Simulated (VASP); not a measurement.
Here is a VASP 6.6.1 calculation.

The input INCAR:

```
SYSTEM = SnS2
  PREC = Accurate
  ENCUT = 600
  EDIFF = 1E-8
  ISMEAR = 0
  SIGMA = 0.02
  LREAL = .False.
  LASPH = .True.
  NELM = 80
  ALGO = Normal
  ISIF = 2
  LWAVE = .False.
  LCHARG = .False.
  LEPSILON = .True.
  IBRION = 8
  NSW = 1
```

File KPOINTS:

```
regular mesh
0
Gamma
  4 4 4
  0 0 0
```

File POSCAR:

```
SnS2
1.0
    0.0000000000      5.2157937500      5.2157937500
    5.2157937500      0.0000000000      5.2157937500
    5.2157937500      5.2157937500      0.0000000000
Sn S
4 8
Direct
    0.1250000000      0.6250000000      0.6250000000
    0.6250000000      0.1250000000      0.6250000000
    0.6250000000      0.6250000000      0.1250000000
    0.6250000000      0.6250000000      0.6250000000
    0.8660366700      0.3779877800      0.3779877800
    0.3779877800      0.8660366700      0.3779877800
    0.3779877800      0.3779877800      0.8660366700
    0.3779877800      0.3779877800      0.3779877800
    0.3839633300      0.8720122200      0.8720122200
    0.8720122200      0.3839633300      0.8720122200
    0.8720122200      0.8720122200      0.3839633300
    0.8720122200      0.8720122200      0.8720122200
```

Potentials or basis: VASP PAW LDA potentials, release 64 (Sn_d, S).

Command:

```sh
$ cat potpaw_LDA.64/Sn_d/POTCAR potpaw_LDA.64/S/POTCAR > POTCAR
$ mpirun -np 1 vasp_std > vasp.out
```

Q: Estimate the electronic dielectric tensor (diagonal).

A: 7.46.

Q: Estimate the Born charges (mean of the diagonal).

A: Sn +3.74; S -1.87 e.

Q: Predict the band gap on the k mesh.

A: 1.07 eV, indirect (least direct gap 1.11 eV).

Q: Predict the highest phonon frequency at Γ, LO-TO splitting left out.

A: 307 cm⁻¹.

Born effective charge tensors (e):
atom 1, Sn
```
 3.74 -1.18 -1.18
-1.18  3.74  1.18
-1.18  1.18  3.74
```
atom 2, Sn
```
 3.74 -1.18  1.18
-1.18  3.74 -1.18
 1.18 -1.18  3.74
```
atom 3, Sn
```
 3.74  1.18 -1.18
 1.18  3.74 -1.18
-1.18 -1.18  3.74
```
atom 4, Sn
```
3.74 1.18 1.18
1.18 3.74 1.18
1.18 1.18 3.74
```
atom 5, S
```
-1.87 -0.35 -0.35
-0.35 -1.87  0.35
-0.35  0.35 -1.87
```
atom 6, S
```
-1.87 -0.35  0.35
-0.35 -1.87 -0.35
 0.35 -0.35 -1.87
```
atom 7, S
```
-1.87  0.35 -0.35
 0.35 -1.87 -0.35
-0.35 -0.35 -1.87
```
atom 8, S
```
-1.87  0.35  0.35
 0.35 -1.87  0.35
 0.35  0.35 -1.87
```
atom 9, S
```
-1.87 -0.35 -0.35
-0.35 -1.87  0.35
-0.35  0.35 -1.87
```
atom 10, S
```
-1.87 -0.35  0.35
-0.35 -1.87 -0.35
 0.35 -0.35 -1.87
```
atom 11, S
```
-1.87  0.35 -0.35
 0.35 -1.87 -0.35
-0.35 -0.35 -1.87
```
atom 12, S
```
-1.87  0.35  0.35
 0.35 -1.87  0.35
 0.35  0.35 -1.87
```

Caveat: spin-orbit coupling is left out, which moves the levels of the heavy elements. A k mesh can miss the band edges.

Cost: the VASP run behind this (12 atoms in its input) needed 2.7 h of wall time on one MPI rank of Intel Xeon Platinum 8259CL (Skylake/Cascade Lake). The host was shared with other jobs, which can slow a run.
